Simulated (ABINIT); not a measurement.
# Li2S (Fm-3m) in ABINIT: further runs

One crystal, Li2S, is run at these levels: PBE; tasks: single point.

Program: ABINIT 10.8.3 (patched build). These are calculated values, not measurements. Logs are shortened: lines on timing, memory, paths and dates and some standing lists are left out, and cuts for length are marked. The log counts tension as positive stress, the text compression.

## Step 1: Starting point

Symmetry: Fm-3m, No. 225, cubic system. The conventional cell has a = 5.689 Å, b = 5.689 Å, c = 5.689 Å, α = 90.00°, β = 90.00°, γ = 90.00°. S (site symmetry m-3m) is surrounded by 8 Li at 2.46 Å. Around Li (site symmetry -43m) lie 4 S at 2.46 Å.

## Step 2: Single point, PBE

run.abi reads:

```
# Pseudopotentials
pp_dirpath "./"
pseudos "S.upf, Li.upf"

# Structure
acell 7.6018588769 7.6018588769 7.6018588769
rprim
     0.0000000000     0.7071067812     0.7071067812
     0.7071067812     0.0000000000     0.7071067812
     0.7071067812     0.7071067812     0.0000000000
ntypat 2
znucl 16 3
natom 3
typat 1 2 2
xred
     0.0000000000     0.0000000000     0.0000000000
     0.7500000000     0.7500000000     0.7500000000
     0.2500000000     0.2500000000     0.2500000000

# Plane-wave basis
ecut 30.0

# k points
kptopt 1
ngkpt 6 6 6
nshiftk 1
shiftk 0.0 0.0 0.0

# Exchange and correlation
ixc 11

# Bands and occupations
nband 10
occopt 3
tsmear 0.05 eV

# SCF cycle
nstep 100
tolvrs 1.0e-10

# Output
iomode 3
prtwf 0
prtden 0
prteig 0
prtebands 0
```

Potentials or basis: PseudoDojo NC SR PBE v0.4.1 standard.

Started as:

```bash
$ abinit run.abi > log 2>&1
```

run.abo:

```text
.Version 10.8.3 of ABINIT
 Symmetries : space group Fm -3 m (#225); Bravais cF (face-center cubic)
================================================================================
 Values of the parameters that define the memory need of the present run
     intxc =       0    ionmov =       0      iscf =       7    lmnmax =       6
     lnmax =       6     mgfft =      40  mpssoang =       3    mqgrid =    3001
     natom =       3  nloc_mem =       1    nspden =       1   nspinor =       1
    nsppol =       1      nsym =      48    n1xccc =    2501    ntypat =       2
    occopt =       3   xclevel =       2
       mpw =        2457          nfft =       64000          nkpt =          16
================================================================================
================================================================================

--------------------------------------------------------------------------------
------------- Echo of variables that govern the present computation ------------
--------------------------------------------------------------------------------
 -outvars: echo values of preprocessed input variables --------
            acell      7.6018588769E+00  7.6018588769E+00  7.6018588769E+00 Bohr
              amu      3.20660000E+01  6.94100000E+00
             ecut      3.00000000E+01 Hartree
              ixc          11
         kptrlatt        6    0    0      0    6    0      0    0    6
          kptrlen      4.56111533E+01
            natom           3
            nband          10
            ngfft          40      40      40
             nkpt          16
            nstep         100
             nsym          48
           ntypat           2
           occopt           3
           prtden           0
        prtebands           0
           prteig           0
            prtwf           0
            rprim      0.0000000000E+00  7.0710678120E-01  7.0710678120E-01
                       7.0710678120E-01  0.0000000000E+00  7.0710678120E-01
                       7.0710678120E-01  7.0710678120E-01  0.0000000000E+00
          spgroup         225
           tolvrs      1.00000000E-10
           tsmear      1.83746611E-03 Hartree
            typat      1  2  2
           xangst      0.0000000000E+00  0.0000000000E+00  0.0000000000E+00
                       4.2667499972E+00  4.2667499972E+00  4.2667499972E+00
                       1.4222499991E+00  1.4222499991E+00  1.4222499991E+00
            xcart      0.0000000000E+00  0.0000000000E+00  0.0000000000E+00
                       8.0629889424E+00  8.0629889424E+00  8.0629889424E+00
                       2.6876629808E+00  2.6876629808E+00  2.6876629808E+00
             xred      0.0000000000E+00  0.0000000000E+00  0.0000000000E+00
                       7.5000000000E-01  7.5000000000E-01  7.5000000000E-01
                       2.5000000000E-01  2.5000000000E-01  2.5000000000E-01
            znucl       16.00000    3.00000

================================================================================

 chkinp: Checking input parameters for consistency.

================================================================================
== DATASET  1 ==================================================================

--- !DatasetInfo
iteration_state: {dtset: 1, }
dimensions: {natom: 3, nkpt: 16, mband: 10, nsppol: 1, nspinor: 1, nspden: 1, mpw: 2457, }
cutoff_energies: {ecut:  30.0, pawecutdg:  -1.0, }
electrons: {nelect:   1.20000000E+01, charge:   0.00000000E+00, occopt:   3.00000000E+00, tsmear:   1.83746611E-03, }
meta: {optdriver: 0, ionmov: 0, optcell: 0, iscf: 7, paral_kgb: 0, }
...

 Exchange-correlation functional for the present dataset will be:
  GGA: Perdew-Burke-Ernzerhof functional - ixc=11
  J.P.Perdew, K.Burke, M.Ernzerhof, PRL 77, 3865 (1996)

 Real(R)+Recip(G) space primitive vectors, cartesian coordinates (Bohr,Bohr^-1):
 R(1)=  0.0000000  5.3753260  5.3753260  G(1)= -0.0930176  0.0930176  0.0930176
 R(2)=  5.3753260  0.0000000  5.3753260  G(2)=  0.0930176 -0.0930176  0.0930176
 R(3)=  5.3753260  5.3753260  0.0000000  G(3)=  0.0930176  0.0930176 -0.0930176
 Unit cell volume ucvol=  3.1063073E+02 bohr^3
 Angles (23,13,12)=  6.00000000E+01  6.00000000E+01  6.00000000E+01 degrees

 getcut: wavevector=  0.0000  0.0000  0.0000  ngfft=  40  40  40
         ecut(hartree)=     30.000   => boxcut(ratio)=   2.13410

--- Pseudopotential description ------------------------------------------------
- pspini: atom type   1  psp file is ./S.upf
12 -101130 2 -1 1146                          pspcod,pspxc,lmax,lloc,mmax
     nproj     2     2     2

- pspini: atom type   2  psp file is ./Li.upf
12 -101130 1 -1 1944                          pspcod,pspxc,lmax,lloc,mmax
     nproj     2     2     0

   1.74064998E+02                                ecore*ucvol(ha*bohr**3)
--------------------------------------------------------------------------------

================================================================================

--- !BeginCycle
iteration_state: {dtset: 1, }
solver: {iscf: 7, nstep: 100, nline: 4, wfoptalg: 0, }
tolerances: {tolvrs: 1.00E-10, }
...

     iter   Etot(hartree)      deltaE(h)  residm     vres2
 ETOT  1  -25.567203805803    -2.557E+01 4.945E-02 8.927E+01
 ETOT  2  -25.591642433184    -2.444E-02 2.037E-03 1.193E+01
 ETOT  3  -25.593421665570    -1.779E-03 4.907E-04 3.574E-02
 ETOT  4  -25.593423653914    -1.988E-06 3.866E-04 2.850E-03
 ETOT  5  -25.593423740542    -8.663E-08 1.502E-04 5.126E-04
 ETOT  6  -25.593423761318    -2.078E-08 1.434E-04 5.379E-06
 ETOT  7  -25.593423761498    -1.803E-10 5.444E-05 7.677E-08
 ETOT  8  -25.593423761501    -3.109E-12 4.780E-05 1.148E-09
 ETOT  9  -25.593423761502    -7.034E-13 1.850E-05 9.031E-12

 At SCF step    9       vres2   =  9.03E-12 < tolvrs=  1.00E-10 =>converged.

 Cartesian components of stress tensor (hartree/bohr^3)
  sigma(1 1)=  2.45038884E-05  sigma(3 2)=  0.00000000E+00
  sigma(2 2)=  2.45038884E-05  sigma(3 1)=  0.00000000E+00
  sigma(3 3)=  2.45038884E-05  sigma(2 1)=  0.00000000E+00

--- !ResultsGS
iteration_state: {dtset: 1, }
comment   : Summary of ground state results
lattice_vectors:
- [  0.0000000,   5.3753260,   5.3753260, ]
- [  5.3753260,   0.0000000,   5.3753260, ]
- [  5.3753260,   5.3753260,   0.0000000, ]
lattice_lengths: [   7.60186,    7.60186,    7.60186, ]
lattice_angles: [ 60.000,  60.000,  60.000, ] # degrees, (23, 13, 12)
lattice_volume:   3.1063073E+02
convergence: {deltae: -7.034E-13, res2:  9.031E-12, residm:  1.850E-05, diffor: null, }
etotal    :  -2.55934238E+01
entropy   :   0.00000000E+00
fermie    :   1.01050138E-01
cartesian_stress_tensor: # hartree/bohr^3
- [  2.45038884E-05,   0.00000000E+00,   0.00000000E+00, ]
- [  0.00000000E+00,   2.45038884E-05,   0.00000000E+00, ]
- [  0.00000000E+00,   0.00000000E+00,   2.45038884E-05, ]
pressure_GPa:  -7.2093E-01
xred      :
- [  0.0000E+00,   0.0000E+00,   0.0000E+00,  S]
- [  7.5000E-01,   7.5000E-01,   7.5000E-01, Li]
- [  2.5000E-01,   2.5000E-01,   2.5000E-01, Li]
cartesian_forces: # hartree/bohr
- [  8.96841732E-32,  -8.96841732E-32,   8.96841732E-32, ]
- [ -5.70717466E-32,   5.70717466E-32,  -5.70717466E-32, ]
- [ -3.26124266E-32,   3.26124266E-32,  -3.26124266E-32, ]
force_length_stats: {min:   5.64863798E-32, max:   1.55337545E-31, mean:   1.03558363E-31, }
...

 Integrated electronic density in atomic spheres:
 ------------------------------------------------
 Atom  Sphere_radius  Integrated_density
    1        2.00000          3.92713276
    2        2.00000          2.26130022
    3        2.00000          2.26130022
================================================================================

 ----iterations are completed or convergence reached----

 Mean square residual over all n,k,spin=   14.092E-08; max=  18.500E-06
 reduced coordinates (array xred) for    3 atoms
       0.000000000000      0.000000000000      0.000000000000
       0.750000000000      0.750000000000      0.750000000000
       0.250000000000      0.250000000000      0.250000000000
 rms dE/dt=  6.8458E-31; max dE/dt=  1.5777E-30; dE/dt below (all hartree)
    1       0.000000000000      0.000000000000      0.000000000000
    2       0.000000000000      0.000000000000      0.000000000000
    3       0.000000000000      0.000000000000      0.000000000000

 cartesian coordinates (angstrom) at end:
    1      0.00000000000000     0.00000000000000     0.00000000000000
    2      4.26674999717159     4.26674999717159     4.26674999717159
    3      1.42224999905720     1.42224999905720     1.42224999905720

 cartesian forces (hartree/bohr) at end:
    1      0.00000000000000    -0.00000000000000     0.00000000000000
    2     -0.00000000000000     0.00000000000000    -0.00000000000000
    3     -0.00000000000000     0.00000000000000    -0.00000000000000
 frms,max,avg= 6.4197626E-32 8.9684173E-32   0.000E+00  0.000E+00  0.000E+00 h/b

 cartesian forces (eV/Angstrom) at end:
    1      0.00000000000000    -0.00000000000000     0.00000000000000
    2     -0.00000000000000     0.00000000000000    -0.00000000000000
    3     -0.00000000000000     0.00000000000000    -0.00000000000000
 frms,max,avg= 3.3011747E-30 4.6117456E-30   0.000E+00  0.000E+00  0.000E+00 e/A
 length scales=  7.601858876900  7.601858876900  7.601858876900 bohr
              =  4.022730475427  4.022730475427  4.022730475427 angstroms
 Fermi (or HOMO) energy (hartree) =   0.10105   Average Vxc (hartree)=  -0.31264
 Eigenvalues (hartree) for nkpt=  16  k points:
 kpt#   1, nband= 10, wtk=  0.00463, kpt=  0.0000  0.0000  0.0000 (reduced coord)
  -1.58381   -1.58218   -0.36708    0.03844    0.03844    0.03844    0.19608    0.26732
   0.26732    0.26732
      occupation numbers for kpt#   1
   2.00000    2.00000    2.00000    2.00000    2.00000    2.00000    0.00000    0.00000
   0.00000    0.00000
 prteigrs : prtvol=0 or 1, do not print more k-points.

--- !EnergyTerms
iteration_state     : {dtset: 1, }
comment             : Components of total free energy in Hartree
kinetic             :  1.43662646199328E+01
hartree             :  4.78364217095772E+00
xc                  : -6.62196098728253E+00
Ewald energy        : -1.51124385801815E+01
psp_core            :  5.60359885047112E-01
local_psp           : -1.58148795254677E+01
non_local_psp       : -7.75441134450803E+00
internal            : -2.55934237615021E+01
'-kT*entropy'       :  9.39953108989036E-16
total_energy        : -2.55934237615021E+01
total_energy_eV     : -6.96432539331301E+02
band_energy         : -7.10638174292383E+00
...

 Cartesian components of stress tensor (hartree/bohr^3)
  sigma(1 1)=  2.45038884E-05  sigma(3 2)=  0.00000000E+00
  sigma(2 2)=  2.45038884E-05  sigma(3 1)=  0.00000000E+00
  sigma(3 3)=  2.45038884E-05  sigma(2 1)=  0.00000000E+00

-Cartesian components of stress tensor (GPa)         [Pressure= -7.2093E-01 GPa]
- sigma(1 1)=  7.20929288E-01  sigma(3 2)=  0.00000000E+00
- sigma(2 2)=  7.20929288E-01  sigma(3 1)=  0.00000000E+00
- sigma(3 3)=  7.20929288E-01  sigma(2 1)=  0.00000000E+00

== END DATASET(S) ==============================================================
================================================================================

 -outvars: echo values of variables after computation  --------
            acell      7.6018588769E+00  7.6018588769E+00  7.6018588769E+00 Bohr
           etotal     -2.5593423762E+01
            fcart      8.9684173155E-32 -8.9684173155E-32  8.9684173155E-32
                      -5.7071746553E-32  5.7071746553E-32 -5.7071746553E-32
                      -3.2612426602E-32  3.2612426602E-32 -3.2612426602E-32
            rprim      0.0000000000E+00  7.0710678120E-01  7.0710678120E-01
                       7.0710678120E-01  0.0000000000E+00  7.0710678120E-01
                       7.0710678120E-01  7.0710678120E-01  0.0000000000E+00
           strten      2.4503888445E-05  2.4503888445E-05  2.4503888445E-05
                       0.0000000000E+00  0.0000000000E+00  0.0000000000E+00
           xangst      0.0000000000E+00  0.0000000000E+00  0.0000000000E+00
                       4.2667499972E+00  4.2667499972E+00  4.2667499972E+00
                       1.4222499991E+00  1.4222499991E+00  1.4222499991E+00
             xred      0.0000000000E+00  0.0000000000E+00  0.0000000000E+00
                       7.5000000000E-01  7.5000000000E-01  7.5000000000E-01
                       2.5000000000E-01  2.5000000000E-01  2.5000000000E-01
 Calculation completed.
```

Run time: 9.3 s. Hardware: 1 thread of Arm Neoverse V2, shared host; peak memory 0.07 GiB.

Results:

```
Free energy                                           : -696.4325 eV
Band gap on the k mesh                                : 3.39 eV, indirect (least direct gap 4.29 eV)
Valence electrons inside the program's atomic spheres : S 3.93; Li 2.26
```

Levels at points of the mesh, in eV from the valence-band top:
```csv
k point,band 4,band 5,band 6,band 7,band 8,band 9
"(0.00, 0.00, 0.00)",0.00,0.00,0.00,4.29,6.23,6.23
"(0.50, 0.00, 0.00)",-2.89,-0.51,-0.51,6.12,6.57,6.57
"(0.50, 0.50, 0.00)",-2.17,-1.43,-1.43,3.39,7.08,11.13
```

Caveat: the cutoff is too short for stress, so the log's stress isn't used.

[end of part 1 of 2]
